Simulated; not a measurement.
Cu: competing structures

The calculation used an electronic-structure code, DFT PBE, scalar-relativistic, plane waves, PAW. All cells share a 420 eV cutoff and Γ-centred k meshes spaced at most 0.3 Å⁻¹ (0.19 for metals, 2π included).

Temperature and zero-point effects are left out. The comparison covers the computed candidates alone. For metals, differences of a few meV/atom aren't resolved. No dispersion correction is applied, so the spacing between layers, chains or molecules is poorly fixed, and with it the volume and density (Cu P-3m1). No run is spin-polarised.

```tsv
#	started from	space group	atoms	V (Å³/atom)	ΔE (meV/atom)	gap on mesh (eV)
1	database cell	Fm-3m (No. 225)	1	12.0	0	0.00
2	sites of a reported F cell, changed	R-3m (No. 166)	4	12.0	4	0.00
3	database cell	P6_3/mmc (No. 194)	4	12.0	6	0.00
4	samarium (9R) type	R-3m (No. 166)	3	12.0	7	0.00
5	database cell	P6_3/mmc (No. 194)	2	12.0	9	0.00
6	database cell	I4/mmm (No. 139)	1	12.0	38	0.00
7	bcc type	Im-3m (No. 229)	1	12.0	38	0.00
8	sites of a reported Ga cell, changed	Fddd (No. 70)	2	12.1	55	0.00
9	omega type	P6/mmm (No. 191)	3	12.2	78	0.00
10	beta-tungsten (A15) type	Pm-3n (No. 223)	8	12.3	103	0.00
11	sites of a reported S cell, changed	R-3c (No. 167)	6	12.5	141	0.00
12	database cell	Cmcm (No. 63)	2	12.6	143	0.00
13	database cell	P-3m1 (No. 164)	6	23.1	156	0.00
14	black phosphorus type, changed	Fmmm (No. 69)	2	12.6	164	0.00
15	simple hexagonal type	P6/mmm (No. 191)	1	13.0	266	0.00
16	beta-tin type	I4_1/amd (No. 141)	2	13.2	327	0.00
17	simple cubic type	Pm-3m (No. 221)	1	13.9	470	0.00
18	a random cell	I4/mmm (No. 139)	5	15.0	486	0.00
19	sites of a reported C cell, changed	P6_3/mmc (No. 194)	8	16.3	529	0.00
20	alpha-boron type, changed	R-3m (No. 166)	12	15.7	567	0.00
21	a random cell	Fd-3m (No. 227)	4	20.1	689	0.00
22	sites of a reported Si cell	Ia-3 (No. 206)	8	16.0	831	0.00
23	diamond type	Fd-3m (No. 227)	2	19.2	1041	0.00
```

The first two are tied within the noise. The first: Space group Fm-3m (No. 225), cubic, a = 3.630 Å. Cu is coordinated by 12 Cu at 2.57 Å.

```xyz
1
Lattice="0.0000 1.8149 1.8149 1.8149 0.0000 1.8149 1.8149 1.8149 0.0000" Properties=species:S:1:pos:R:3 pbc="T T T"
Cu    0.0000    0.0000    0.0000
```

The second: Space group R-3m (No. 166), trigonal, a = 2.566 Å, c = 25.173 Å. Cu on Wyckoff site c (2 atoms of the primitive cell) has 12 Cu at 2.56–2.58 Å; around Cu on Wyckoff site c (2 atoms of the primitive cell) lie 12 Cu at 2.57–2.58 Å.

Cost: 56 of the runs behind this (PBE cell relaxation) took 1.5 s to 12 min of wall time each (median 33 s), on 1 to 8 threads of various AMD EPYC, Arm Neoverse and Intel Xeon processors (where recorded). Some hosts were shared with other jobs. The program was a development build.
